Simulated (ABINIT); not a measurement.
The system is MgSe.

```xyz
2
Lattice="0.0000 2.7255 2.7255 2.7255 0.0000 2.7255 2.7255 2.7255 0.0000" Properties=species:S:1:pos:R:3 pbc="T T T"
Se    2.7255    2.7255    2.7255
Mg    0.0000    0.0000    0.0000
```

Base run:

```yaml
Program: ABINIT 10.8.3 (patched build)
Functional: PBE
Potentials_or_basis: SG15 NC PBE v1.2
Cutoff: 871 eV
k_mesh: 6 × 6 × 6
Occupations: fixed
Spin: no spin polarisation
```

Its results: band gap on the k mesh 1.79 eV, indirect (least direct gap 2.58 eV); pressure 1.9 GPa.

The run is repeated on the same cell with these changes: functional from PBE to PBE0. What comes out?

Band gap on the k mesh 3.30 eV, indirect (least direct gap 4.19 eV); pressure 0.7 GPa.

PBE0 gives the wider gap, since exact exchange removes part of the self-interaction.

Caveats: the potentials were made for another functional, which shifts forces and pressure (some runs).

A k mesh can miss the band edges.

Wall-clock times with 2 atoms in the input: PBE single point, 2 s; PBE0 single point, 21 min. They ran on 8 MPI ranks of Arm Neoverse V2. Launch command: `mpirun --bind-to none -np 8 abinit run.abi > log 2>&1`. This isn't a like-for-like benchmark. The hosts were shared, so the times are rough.
